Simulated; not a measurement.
Cell and atoms are relaxed with the symmetry kept. Start:

```yaml
crystal:
  lattice:
    - [6.13000, 0.00000, 0.00000]
    - [0.00000, 3.87000, 0.00000]
    - [0.00000, 0.00000, 6.32000]
  atoms:
    - { symbol: Sn, position: [0.81800, 0.75000, 0.59000] }
    - { symbol: Sn, position: [0.18200, 0.25000, 0.41000] }
    - { symbol: Sn, position: [0.68200, 0.25000, 0.09000] }
    - { symbol: Sn, position: [0.31800, 0.75000, 0.91000] }
    - { symbol: Pd, position: [0.99300, 0.75000, 0.18200] }
    - { symbol: Pd, position: [0.00700, 0.25000, 0.81800] }
    - { symbol: Pd, position: [0.50700, 0.25000, 0.68200] }
    - { symbol: Pd, position: [0.49300, 0.75000, 0.31800] }
```

The calculation used DFT PBE, scalar-relativistic, plane waves, PAW.

Settings: cutoff 420 eV, Γ-centred mesh 6×10×6 on the computed 8-atom cell, Gaussian smearing of 0.10 eV; no spin polarisation.

Question: What does it relax to?

Answer: The volume rises by 1.22 Å³/atom to 19.97 Å³/atom, and the energy falls by 31.3 meV/atom. Final structure:
```cif
data_structure
_symmetry_space_group_name_H-M 'Pnma'
_symmetry_Int_Tables_number 62
_cell_length_a 6.2184
_cell_length_b 3.9898
_cell_length_c 6.4377
_cell_angle_alpha 90.000
_cell_angle_beta 90.000
_cell_angle_gamma 90.000
_cell_volume 159.72
loop_
_atom_site_label
_atom_site_type_symbol
_atom_site_symmetry_multiplicity
_atom_site_Wyckoff_symbol
_atom_site_fract_x
_atom_site_fract_y
_atom_site_fract_z
_atom_site_occupancy
Sn1 Sn 4 c 0.80919 0.75000 0.59477 1
Pd1 Pd 4 c 0.98952 0.75000 0.18829 1
```

Time and hardware: a run of the PBE cell relaxation behind this (8 atoms in its input) needed 6 min of wall time on 2 threads of Arm Neoverse V1, with a peak memory of 1 GiB. The command was `dft run input.yaml --threads 2 --pin off --max-ram 5120MiB --backend cpu --events-out ev --progress --plain --runs-dir out`. The host was shared with other jobs. The program was a development build.
